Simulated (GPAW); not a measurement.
# SiC (P6_3mc) in GPAW: notebook

The runs below take SiC through equation of state, band structure, with vdW-DF2, vdW-DF-cx.

All numbers are computed with GPAW 26.7.0; they aren't measurements. Logs are shortened: lines on timing, memory, paths and dates and some standing lists are left out, and cuts for length are marked. The log counts tension as positive stress, the text compression.

## 1. The structure

The structure is hexagonal, space group P6_3mc (No. 186). Conventional cell: a = 3.076 Å, b = 3.076 Å, c = 10.071 Å, α = 90.00°, β = 90.00°, γ = 120.00°. Si (site symmetry 3m) has 4 C at 1.88 to 1.89 Å as nearest neighbours. Around Si (site symmetry 3m) lie 4 C at 1.88 to 1.89 Å. C (site symmetry 3m) is surrounded by 4 Si at 1.88 to 1.89 Å. Around C (site symmetry 3m) lie 4 Si at 1.88 to 1.89 Å.

The cell is a database's computed one.

## 2. Equation of state, vdW-DF2

Contents of run.py:

```python
from ase import Atoms
from ase.eos import EquationOfState
from ase.io import Trajectory
from ase.units import GPa
from gpaw import GPAW, PW

atoms = Atoms(['Si', 'Si', 'Si', 'Si', 'C', 'C', 'C', 'C'],
              cell=[[3.0756941497, 0.0, 0.0],
                    [-1.5378470748, 2.6636292679, 0.0],
                    [0.0, 0.0, 10.07064648]],
              scaled_positions=[[0.0, 0.0, 0.18789438],
                                [0.0, 0.0, 0.68789438],
                                [0.3333333333, 0.6666666667, 0.43784198],
                                [0.6666666667, 0.3333333333, 0.93784198],
                                [0.0, 0.0, 0.00046005],
                                [0.0, 0.0, 0.50046005],
                                [0.3333333333, 0.6666666667, 0.24980259],
                                [0.6666666667, 0.3333333333, 0.74980259]],
              pbc=True)

traj = Trajectory('eos.traj', 'w')
volumes, energies = [], []
for x in [0.94, 0.96, 0.98, 1.0, 1.02, 1.04, 1.06]:
    a = atoms.copy()
    a.set_cell(atoms.cell * x**(1 / 3), scale_atoms=True)
    calc = GPAW(mode=PW(800),
                xc={'name': 'vdW-DF2', 'backend': 'libvdwxc'},
                kpts={'size': (6, 6, 2), 'gamma': True},
                occupations={'name': 'fermi-dirac', 'width': 0.05},
                nbands=32,
                convergence={'density': 1e-05, 'energy': 1e-05},
                maxiter=150,
                txt=f'eos-{x:.2f}.txt')
    a.calc = calc
    energies.append(a.get_potential_energy(force_consistent=True))
    volumes.append(a.get_volume())
    calc.write(f'eos-{x:.2f}.gpw')
    traj.write(a)
    print(f'{x:.2f} {volumes[-1]:10.4f} A^3 {energies[-1]:14.6f} eV', flush=True)

v0, e0, B = EquationOfState(volumes, energies, eos='birchmurnaghan').fit()
print(f'V0 = {v0:.4f} A^3, E0 = {e0:.6f} eV, B0 = {B / GPa:.2f} GPa')
```

Potentials or basis: GPAW PAW data sets (gpaw-data 1.2.1), pw.

Launch:

```
$ OMP_NUM_THREADS=1 python run.py
```

What it wrote:

```text
__  _  _
 | _ |_)|_||  |
 |__||  | ||/\| - 26.7.0

Input parameters:
  mode=PW(ecut=800.0),
  convergence={'density': 1e-05, 'energy': 1e-05},
  kpts=MonkhorstPack(size=(6, 6, 2), gamma=True),
  maxiter=150,
  nbands=32,
  occupations=Occupations(name='fermi-dirac', width=0.05),
  xc=XC(name='vdW-DF2', backend='libvdwxc')

Diagonalizing LCAO Hamiltonian
Converting LCAO to pw mode

            Si

            C
       Si

       C Si

         C

       Si

       C

Atoms  # Å, Bohr magnetons
|   | symbol |         x |        y |        z |    initial magnetic moments |
|---|--------|-----------|----------|----------|-----------------------------|
| 0 |     Si |  0.000000 | 0.000000 | 1.853590 | ( 0.0000,  0.0000,  0.0000) |
| 1 |     Si |  0.000000 | 0.000000 | 6.786123 | ( 0.0000,  0.0000,  0.0000) |
| 2 |     Si | -0.000000 | 1.739503 | 4.319340 | ( 0.0000,  0.0000,  0.0000) |
| 3 |     Si |  1.506454 | 0.869751 | 9.251872 | ( 0.0000,  0.0000,  0.0000) |
| 4 |      C |  0.000000 | 0.000000 | 0.004538 | ( 0.0000,  0.0000,  0.0000) |
| 5 |      C |  0.000000 | 0.000000 | 4.937071 | ( 0.0000,  0.0000,  0.0000) |
| 6 |      C | -0.000000 | 1.739503 | 2.464319 | ( 0.0000,  0.0000,  0.0000) |
| 7 |      C |  1.506454 | 0.869751 | 7.396852 | ( 0.0000,  0.0000,  0.0000) |

Unit cell  # Å
| periodic |         x |        y |        z |  lengths |     angles |
|----------|-----------|----------|----------|----------|------------|
|      yes |  3.012907 | 0.000000 | 0.000000 | 3.012907 |  90.000000 |
|      yes | -1.506454 | 2.609254 | 0.000000 | 3.012907 |  90.000000 |
|      yes |  0.000000 | 0.000000 | 9.865065 | 9.865065 | 120.000000 |

Number of symmetries: 6
Symmetry operations  # r_c * U_cc + t_c -> r_c
|   | kind |            matrix            |
|---|------|------------------------------|
| 0 |  σ   |  1, 1, 0,  0,-1, 0,  0, 0, 1 |
| 1 |  E   |  1, 0, 0,  0, 1, 0,  0, 0, 1 |
| 2 |  C3  |  0, 1, 0, -1,-1, 0,  0, 0, 1 |
| 3 |  σ   |  0,-1, 0, -1, 0, 0,  0, 0, 1 |
| 4 |  σ   | -1, 0, 0,  1, 1, 0,  0, 0, 1 |
| 5 |  C3  | -1,-1, 0,  1, 0, 0,  0, 0, 1 |

BZ-sampling:
  Number of BZ points: 72
  Number of IBZ points: 14

  Monkhorst-Pack size: [6, 6, 2]
  Monkhorst-Pack shift: [0.08333333333333333, 0.08333333333333333, 0.25]

K-points  # in reciprocal-cell coordinates
|     |                                coordinates |     weight |
|-----|--------------------------------------------|------------|
|   0 | (  0.00000000,   0.00000000,   0.00000000) | 0.01388889 |
|   1 | (  0.00000000,   0.00000000,   0.50000000) | 0.01388889 |
|   2 | (  0.16666667,   0.00000000,   0.00000000) | 0.08333333 |
|   3 | (  0.16666667,   0.00000000,   0.50000000) | 0.08333333 |
|   4 | (  0.33333333,  -0.16666667,   0.00000000) | 0.08333333 |
|   5 | (  0.33333333,  -0.16666667,   0.50000000) | 0.08333333 |
|   6 | (  0.33333333,   0.00000000,   0.00000000) | 0.08333333 |
|   7 | (  0.33333333,   0.00000000,   0.50000000) | 0.08333333 |
|   8 | (  0.33333333,   0.33333333,   0.00000000) | 0.02777778 |
|   9 | (  0.33333333,   0.33333333,   0.50000000) | 0.02777778 |
| ... |                                            |            |
|  13 | (  0.50000000,   0.50000000,   0.50000000) | 0.04166667 |

Plane wave coefficients: 4012
Cutoff: 800.0 eV

Spin-components: 1 (collinear spins)
Bands:           32
Projectors:      40
Spin-degeneracy: 2
Datatype:        complex128

Density:
  Valence electrons: 32.0
  Components: 1
  Grid points: [20 20 70]
  Charge: 0.0  # |e|

Potential:
  Grid points: [20 20 70]

species:
  Si:
    name:    Silicon
    Z:       14.0
    valence: 4
    core:    10
    charge:  0.0  # [|e|]
    compensation charges:
      type: gauss
      rc: 0.33  # [Å]
      lmax: 2
    cutoffs:
      filter: 1.86  # [Å]
      core: 2.06  # [Å]
    projectors
    | kind |    occ | energy [eV] | rcut [Å] |
    |------|--------|-------------|----------|
    |   3s |  2.000 |     -10.812 |    1.058 |
    |   3p |  2.000 |      -4.081 |    1.058 |
    |    s |        |      16.399 |    1.058 |
    |    p |        |      23.130 |    1.058 |
    |    d |        |       0.000 |    1.058 |

    Using partial waves for Si as LCAO basis

  C:
    name:    Carbon
    Z:       6.0
    valence: 4
    core:    2
    charge:  0.0  # [|e|]
    compensation charges:
      type: gauss
      rc: 0.20  # [Å]
      lmax: 2
    cutoffs:
      filter: 1.14  # [Å]
      core: 1.14  # [Å]
    projectors
    | kind |    occ | energy [eV] | rcut [Å] |
    |------|--------|-------------|----------|
    |   2s |  2.000 |     -13.751 |    0.635 |
    |   2p |  2.000 |      -5.284 |    0.635 |
    |    s |        |      13.461 |    0.635 |
    |    p |        |      21.927 |    0.635 |
    |    d |        |       0.000 |    0.635 |

    Using partial waves for C as LCAO basis

Reference energy: -35655.889463  # eV

eigensolver:
  PPCG
  Converge bands: occupied
  niter=2

density mixing:
  MSR1-Mixer
  Pratt-step length: 0.05
  Maximum mixing coefficient: 0.75
  Old densities: 10
  SVD Regularization: 0.005
  Good broyden scale: 1.0
  Trust region scale: 1.0
  Backstep threshold: 4.0
  History deletion threshold: 6.0
  Fourier metric: weight=20.0, sigma=0.015

occupation numbers:
  Fermi-Dirac:
    width: 0.0500  # eV

poisson solver:
  ecut: 6400.0  # eV

xc functional:
  name: vdW-DF2 with libvdwxc
  Mode: serial
  Semilocal: GGA_X_RPW86+LDA_C_PW with 2 nearest neighbor stencil
  Local blocksize: 40 x 40 x 140
  PAW datasets: PBE

convergence criteria:
- Maximum integral of absolute [dens]ity change: 1e-05 electrons / valence electron
- Maximum [total energy] change in last 3 cyles: 1e-05 eV / valence electron
- Maximum integral of absolute [eigenst]ate change: 4e-08 eV^2 / valence electron
maximum number of iterations: 150

SCF iterations
|iter     | |      energy | eigst |  dens |
|---------|-|-------------|-------|-------|
|iter:   1| | -204.387904 | -0.06 |       |
|iter:   2| | -202.222297 | -1.90 | -0.51 |
|iter:   3| | -195.153703 | -0.33 | -0.55 |
|iter:   4| | -195.250438 | -2.36 | -1.26 |
|iter:   5| | -195.297758 | -2.75 | -1.61 |
|iter:   6| | -195.299187 | -4.44 | -2.42 |
|iter:   7| | -195.299354 | -5.48 | -3.04 |
|iter:   8| | -195.299359c| -6.92 | -3.76 |
|iter:   9| | -195.299361c| -7.41c| -4.01 |
|iter:  10| | -195.299361c| -7.47c| -4.94 |
|iter:  11| | -195.299361c| -8.33c| -5.40c|

Converged in 11 steps
Energy contributions relative to reference atoms: (reference = -35655.889463)

Energy contributions:
  Kinetic:         124.268603
  Coulomb:        -103.182674
  Zero:              0.080943
  External:          0.000000
  Xc:             -216.466234
  Entropy:          -0.000000
  Spinorbit:         0.000000
  ----------------------------
  Free energy:    -195.299361
  Extrapolated:   -195.299361

dipole moment: (-12.462537, -21.585747, -11.390274)  # |e|*Ang

Fermi level: 10.299
Eigenvalues  # (at kpt = [0.000, 0.000, 0.000])
| band index |      eig [eV] | occ [0-2] |
|------------|---------------|-----------|
|          0 |        -6.688 |     2.000 |
|        ... |               |           |
|          8 |         7.894 |     2.000 |
|          9 |         8.353 |     2.000 |
|         10 |         8.353 |     2.000 |
|         11 |         8.498 |     2.000 |
|         12 |         8.498 |     2.000 |
|         13 |         9.020 |     2.000 |
[... 8 lines left out ...]
|         22 |        16.688 |     0.000 |
|         23 |        16.688 |     0.000 |
|        ... |               |           |
|         31 |        20.784 |     0.000 |

Gap: 2.761 eV
Transition (v -> c):
  (s=0, k=0, n=15, [0.00, 0.00, 0.00]) -> (s=0, k=12, n=16, [0.50, 0.50, 0.00])
Direct/indirect transitions are different
Direct gap: 3.874 eV
Transition at: (s=0, k=12, n=15, [0.50, 0.50, 0.00])
# Writing to eos-0.94.gpw (mode='')
```

stdout:

```text
0.94    77.5536 A^3    -195.299361 eV
0.96    79.2037 A^3    -195.562820 eV
0.98    80.8538 A^3    -195.766897 eV
1.00    82.5039 A^3    -195.917308 eV
1.02    84.1539 A^3    -196.018094 eV
1.04    85.8040 A^3    -196.074001 eV
1.06    87.4541 A^3    -196.089331 eV
V0 = 87.2735 A^3, E0 = -196.089499 eV, B0 = 193.58 GPa
```

eos-0.98.txt:

```text
SCF iterations
|iter     | |      energy | eigst |  dens |
|---------|-|-------------|-------|-------|
|iter:   1| | -204.438250 | -0.06 |       |
|iter:   2| | -202.333983 | -1.91 | -0.51 |
|iter:   3| | -195.631506 | -0.37 | -0.56 |
|iter:   4| | -195.721116 | -2.41 | -1.26 |
[... 35 lines left out ...]
|         12 |         8.010 |     2.000 |
|         13 |         8.530 |     2.000 |
[... 8 lines left out ...]
|         22 |        15.969 |     0.000 |
|         23 |        15.969 |     0.000 |
|        ... |               |           |
|         31 |        19.963 |     0.000 |

Gap: 2.740 eV
Transition (v -> c):
  (s=0, k=0, n=15, [0.00, 0.00, 0.00]) -> (s=0, k=12, n=16, [0.50, 0.50, 0.00])
Direct/indirect transitions are different
Direct gap: 3.844 eV
Transition at: (s=0, k=12, n=15, [0.50, 0.50, 0.00])
# Writing to eos-0.98.gpw (mode='')
```

Run time: 5.4 min. Hardware: 1 thread of Arm Neoverse V1, shared host; peak memory 0.63 GiB.

What came out:

```yaml
Equilibrium_volume: "10.91 Å³/atom (rough: see the caveat)"
Bulk_modulus_at_fixed_shape_and_positions: 194 GPa (rough)
```

Energy against volume, from the lowest point:
| volume (Å³/atom) | energy (meV/atom) |
| --- | --- |
| 9.694 | 98.75 |
| 9.900 | 65.81 |
| 10.107 | 40.30 |
| 10.313 | 21.50 |
| 10.519 | 8.90 |
| 10.726 | 1.92 |
| 10.932 | 0.00 |

Caveat: the k mesh is coarse (spacing up to 0.39 Å⁻¹), so the values aren't converged; the minimum lies near or beyond the end of the volumes run; the cell was scaled at fixed shape and fractional positions, which overstates the stiffness of a crystal with free parameters, most of all of layers and chains; the PAW data sets were made with another functional, which shifts forces and pressure a little.

## 3. Band structure, vdW-DF-cx

Contents of run.py:

```python
from ase.dft.bandgap import bandgap
from ase.io import write
from ase.spacegroup import crystal
from gpaw import GPAW, PW

# Si 2a
# Si 2b
# C 2a
# C 2b
atoms = crystal(['Si', 'Si', 'C', 'C'],
                basis=[[0.0, 0.0, 0.18789438],
                       [0.3333333333, 0.6666666667, 0.43784198],
                       [0.0, 0.0, 0.00046005],
                       [0.3333333333, 0.6666666667, 0.24980259]],
                spacegroup=186, setting=1,  # P6_3mc
                cellpar=[3.07569415, 3.07569415, 10.07064648, 90.0, 90.0, 120.0],
                primitive_cell=True)

calc = GPAW(mode=PW(800),
            xc={'name': 'vdW-DF-cx', 'backend': 'libvdwxc'},
            kpts={'size': (6, 6, 2), 'gamma': True},
            occupations={'name': 'fermi-dirac', 'width': 0.05},
            nbands=32,
            convergence={'density': 1e-05, 'energy': 1e-05},
            maxiter=150,
            txt='gpaw.txt')
atoms.calc = calc
energy = atoms.get_potential_energy()
forces = atoms.get_forces()
calc.write('gs.gpw')
write('result.traj', atoms)
print(f'Energy: {energy:.6f} eV')
print('Forces (eV/A):')
print(forces.round(4))
print('Fermi level:', round(calc.get_fermi_level(), 4), 'eV')
print(f'Gap: {bandgap(calc)[0]:.4f} eV, direct: {bandgap(calc, direct=True)[0]:.4f} eV')

path = atoms.cell.bandpath('GMKGALHA,LM,KH', npoints=100, eps=1e-4)
bs_calc = calc.fixed_density(kpts=path, symmetry='off', nbands=50,
                             convergence={'bands': 'CBM+6.0', 'eigenstates': 1e-6}, txt='bands.txt')
bs = bs_calc.band_structure()
bs.write('bs.json')
print(f'Gap on the path: {bandgap(bs_calc)[0]:.4f} eV')
```

Potentials or basis: GPAW PAW data sets (gpaw-data 1.2.1), pw.

Launch:

```
$ OMP_NUM_THREADS=1 python run.py
```

Run time: 5.1 min. Hardware: 1 thread of Arm Neoverse V1, shared host; peak memory 0.78 GiB.

It converged, with:

```
Free energy             : -27.6309 eV
Largest force           : 0.008 eV/Å
Band gap on the k mesh  : 2.19 eV, indirect (least direct gap 3.32 eV)
Band gap along the path : 2.19 eV, indirect (least direct gap 3.32 eV)
```

Forces in eV/Å, atoms in the order of the input:
```
Si   0.000  0.000 -0.008
Si   0.000  0.000 -0.008
Si   0.000  0.000 -0.002
Si   0.000  0.000 -0.002
C    0.000  0.000  0.007
C    0.000  0.000  0.007
C    0.000  0.000  0.003
C    0.000  0.000  0.003
```

Levels at the corners of the path, in eV from the valence-band top:
```
point  band 13  band 14  band 15  band 16  band 17  band 18  band 19  band 20
    Γ    -0.58    -0.05     0.00     0.00     5.15     5.73     6.36     6.39
    M    -2.37    -2.22    -1.58    -1.12     2.19     2.33     4.21     4.76
    K    -4.01    -2.88    -2.88    -1.67     3.93     3.93     5.20     5.57
    Γ    -0.58    -0.05     0.00     0.00     5.15     5.73     6.36     6.39
    A    -0.21    -0.21    -0.21    -0.21     5.36     5.36     6.82     6.82
    L    -2.51    -2.51    -1.56    -1.56     2.61     2.61     4.20     4.20
    H    -2.76    -2.76    -2.46    -2.46     3.20     3.20     6.68     6.68
    A    -0.21    -0.21    -0.21    -0.21     5.36     5.36     6.82     6.82
    L    -2.51    -2.51    -1.56    -1.56     2.61     2.61     4.20     4.20
    M    -2.37    -2.22    -1.58    -1.12     2.19     2.33     4.21     4.76
    K    -4.01    -2.88    -2.88    -1.67     3.93     3.93     5.20     5.57
    H    -2.76    -2.76    -2.46    -2.46     3.20     3.20     6.68     6.68
```

Caveat: the k mesh is coarse; the PAW data sets were made with another functional, which shifts forces and pressure a little.
